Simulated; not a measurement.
**LiF (Griceite): the effect of functional**

The system is LiF (Griceite).

```
CELL_PARAMETERS angstrom
0.00000 1.97289 1.97289
1.97289 0.00000 1.97289
1.97289 1.97289 0.00000
ATOMIC_POSITIONS crystal
F 0.50000 0.50000 0.50000
Li 0.00000 0.00000 0.00000
```

The cell isn't the ideal one: volume scaled by 0.94.

Alike in all runs:

```yaml
Program: an electronic-structure code
Task: single point
Potentials_or_basis: all-electron LAPW, scalar-relativistic
Basis_error_allowed: 0.001 eV/atom
k_mesh: 11 × 11 × 11
Occupations: fermi-dirac, width 0.05 eV
Spin: no spin polarisation
```

One run gave: gap on the mesh 9.40 eV; pressure -2.2 GPa. Which functional did it use?
A. r2SCAN
B. PBEsol
C. LDA

C.

| functional | cutoff | gap on the mesh (eV) | pressure (GPa) |
| --- | --- | --- | --- |
| LDA | 299 eV (chosen from the basis error) | 9.40 | -2.2 |
| PBEsol | 300 eV (chosen from the basis error) | 9.46 | 3.6 |
| r2SCAN | 301 eV (chosen from the basis error) | 10.65 | 2.8 |

Caveats: an odd mesh through Γ misses points on the zone boundary, where band edges often lie.

Runs at the PBE level aren't shown here.

Wall-clock times with 2 atoms in the input: LDA single point, 4.4 s; PBEsol single point, 4.8 s; r2SCAN single point, 5.6 s. They ran on one thread of AMD EPYC 7R43 (Zen 3). This isn't a like-for-like benchmark. The hosts were shared, so the times are rough. The program was a development build.
